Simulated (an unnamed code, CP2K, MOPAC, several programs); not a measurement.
Energy against volume for a 6-atom cell of KSnSb started from a crystallographic database, at fixed shape and fractional coordinates, computed by several methods (PBE and r2SCAN, where shown, with plane waves in the unnamed code); the cell shown is that of r2SCAN. With free coordinates or axes held, a curve is too stiff, and on another method's shape its minimum isn't the method's own volume. It is hexagonal, P6_3mc (No. 186); conventional cell a = 4.416 Å, c = 13.095 Å, 36.85 Å³ an atom. K is surrounded by 4 Sb at 3.56–4.06 Å and 3 Sn at 3.68 Å; Sn is surrounded by 3 Sb at 2.92 Å and 3 K at 3.68 Å; Sb is surrounded by 3 Sn at 2.92 Å and 4 K at 3.56–4.06 Å. Spin-unpolarised throughout; all numbers are computed. Energies count from each curve's lowest point; fits are third-order Birch-Murnaghan.

Space group P6_3mc (No. 186). a = 4.416 Å, b = 4.416 Å, c = 13.095 Å, α = 90.00°, β = 90.00°, γ = 120.00°
```json
{"atom": "K", "site": "2b", "symmetry": "3m.", "x": "0.3333", "y": "0.6667", "z": "0.7022"}
{"atom": "Sn", "site": "2a", "symmetry": "3m.", "x": "0.0000", "y": "0.0000", "z": "0.0000"}
{"atom": "Sb", "site": "2b", "symmetry": "3m.", "x": "0.3333", "y": "0.6667", "z": "0.3919"}
```

Q: PBE, on the shape of its own relaxed cell, gives
```
V (Å³/atom)  E (meV/atom)
     35.677         12.14
     36.816          2.80
     37.955          0.00
     39.093          2.77
     40.232         10.26
```
What equilibrium volume and bulk modulus follow?

A: V₀ = 37.93 Å³ an atom and B₀ = 26 GPa.

light PBE (260 eV, its own mesh), on the shape of the cell shown:

| V (Å³/atom) | E (meV/atom) |
| --- | --- |
| 33.905 | 49.71 |
| 35.379 | 21.86 |
| 36.853 | 5.58 |
| 38.328 | 0.00 |
| 39.802 | 10.50 |
| 41.276 | 21.32 |

The points scatter about a smooth fit, as a low cutoff and a light mesh can make them, so no fit is quoted.

Q: PM7 (MOPAC), on the shape of the cell shown, as a cluster of 54 atoms at the zone centre, gives
```csv
V (Å³/atom),E (meV/atom)
32.431,141.12
34.642,38.81
36.853,0.00
39.065,5.65
41.276,42.11
```
What equilibrium volume and bulk modulus follow?

A: V₀ = 37.60 Å³ an atom and B₀ = 48 GPa.

r2SCAN, on the shape of its own relaxed cell:
```csv
V (Å³/atom),E (meV/atom)
34.642,13.47
35.748,3.11
36.853,0.00
37.959,3.04
39.065,11.28
```
V₀ = 36.83 Å³ an atom and B₀ = 30 GPa.

PBE/SZV (CP2K), on the shape of the cell shown:
```csv
V (Å³/atom),E (meV/atom)
32.431,138.24
34.642,54.75
36.853,12.21
39.065,0.00
41.276,10.14
```
V₀ = 39.06 Å³ an atom and B₀ = 29 GPa.

Wall-clock times, where recorded: PBE single point in the unnamed code (11 runs, 6 atoms), 2.3 to 4.9 s each on 2 threads; r2SCAN single point in the unnamed code (5 runs, 6 atoms), 10 to 12 s each on 2 threads. They ran on Arm Neoverse V2. Each time covers all that its run computed. The hosts were shared, and the unnamed code was a development build.
